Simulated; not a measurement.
**CdTe: stiffness from a series of strains**

```yaml
crystal:
  lattice:
    - [3.06529, -3.09461, 0.00000]
    - [3.06529, 3.09461, 0.00000]
    - [0.00000, 0.00000, 6.09065]
  atoms:
    - { symbol: Cd, position: [0.27703, 0.72297, 0.75000] }
    - { symbol: Cd, position: [0.72297, 0.27703, 0.25000] }
    - { symbol: Te, position: [0.76614, 0.23386, 0.75000] }
    - { symbol: Te, position: [0.23386, 0.76614, 0.25000] }
```

Atom numbers follow the list: Cd1, Cd2, Te3, Te4.

The conventional cell has a = 6.131 Å, b = 6.189 Å, c = 6.091 Å, α = 90.00°, β = 90.00°, γ = 90.00°. Cd (atom 1) is surrounded by 6 Te at 3.03 to 3.16 Å. Around Te (atom 3) lie 6 Cd at 3.03 to 3.16 Å.

The cell is the one relaxed in the Materials Project (mp-1066480), not relaxed further here; entries there can be hypothetical.

No spin–orbit coupling, which matters for the heavy atoms here.

All numbers below come from DFT, PBEsol, all-electron LAPW, scalar-relativistic.

The runs use a Γ-centred 9×9×6 k mesh, Fermi–Dirac smearing of 0.05 eV, basis error target 1 meV/atom, no spin polarisation.

The strain is applied along the Cartesian axes of the cell as listed (the other components stay zero). Fractional coordinates are held (clamped ions).

σ is the change of stress from the unstrained cell, whose pressure is -3.21 GPa (positive in compression); in σ tension is positive, so slopes are stress–strain coefficients at that pressure. In a metal the k mesh adds noise.

Only quantities that a quadratic follows smoothly over the whole series are listed; rougher ones are left out.

```
    εzz  σzz (GPa)  σxx (GPa)
-0.0300      -2.58      -0.81
-0.0100      -0.75      -0.25
 0.0000       0.00       0.00
 0.0100       0.65       0.24
 0.0200       1.21       0.47
 0.0300       1.70       0.68
```

Problem. Fit the series and read off the stiffness at zero strain.

Solution. Least-squares fits y = p0 + p1 x + p2 x² to the rows give σzz (GPa): p1 = 71.1, p2 = -490; σxx (GPa): p1 = 24.8, p2 = -74. So C33 = 71 GPa and C13 = 25 GPa, for these axes.

Problem. One run, at εzz = -0.0200, is withheld. Predict its row.

Solution. The fits give -1.62, -0.52; the run gave -1.60, -0.52.

Run times: 7 timed runs behind this (inputs of 4 atoms) took 62 s to 2.3 min of wall time each (median 2.2 min), on one thread of Arm Neoverse V1 or Intel Xeon 6975P-C (Granite Rapids). Launch command: `dft run input.yaml --threads 1 --pin off --max-ram 6144MiB --backend cpu --events-out ev --progress --plain --runs-dir out`. The hosts were shared, and the program was a development build.
